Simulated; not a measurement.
# ZnO: the cost of one run

Method: DFT PBEsol, scalar-relativistic, plane waves, PAW.

## Step 1: The structure to begin with

It takes space group Fm-3m (No. 225, cubic). The conventional cell has a = 4.339 Å, b = 4.339 Å, c = 4.339 Å, α = 90.00°, β = 90.00°, γ = 90.00°. Zn (site symmetry m-3m) is surrounded by 6 O at 2.17 Å. O (site symmetry m-3m) has 6 Zn at 2.17 Å as nearest neighbours.

As a file:

```cif
data_structure
_symmetry_space_group_name_H-M 'P 1'
_symmetry_Int_Tables_number 1
_cell_length_a 3.0681
_cell_length_b 3.0681
_cell_length_c 3.0681
_cell_angle_alpha 60.000
_cell_angle_beta 60.000
_cell_angle_gamma 60.000
_cell_volume 20.42
loop_
_atom_site_label
_atom_site_type_symbol
_atom_site_fract_x
_atom_site_fract_y
_atom_site_fract_z
_atom_site_occupancy
Zn1 Zn 0.00000 0.00000 0.00000 1
O1 O 0.50000 0.50000 0.50000 1
```

The structure comes from the Materials Project (structure only).

## Step 2: A change within the space group

The change: strain xx, yy, zz, yz, xz, xy = +4.0, +4.0, +4.0, +0.0, +0.0, +0.0 %.

The input, input.yaml:

```yaml
crystal:
  lattice:
    - [0.0, 2.2563281521, 2.2563281521]
    - [2.2563281521, 0.0, 2.2563281521]
    - [2.2563281521, 2.2563281521, 0.0]
  atoms:
    - { symbol: Zn, position: [0.0, 0.0, 0.0] }
    - { symbol: O, position: [0.5, 0.5, 0.5] }
basis:
  ecutwfc: 420
kpoints:
  mp_grid: { grid: [14, 14, 14] }
hamiltonian:
  xc: pbesol
scf:
  occupations: { method: gaussian, width: 0.05 }
output:
  forces: true
  stress: true
  eigenvalues: true
  populations: true
```

Q: Estimate wall time and peak memory on 1 thread of an Arm CPU, shared host.

About 2.9 s, with a peak of 0.31 GiB.
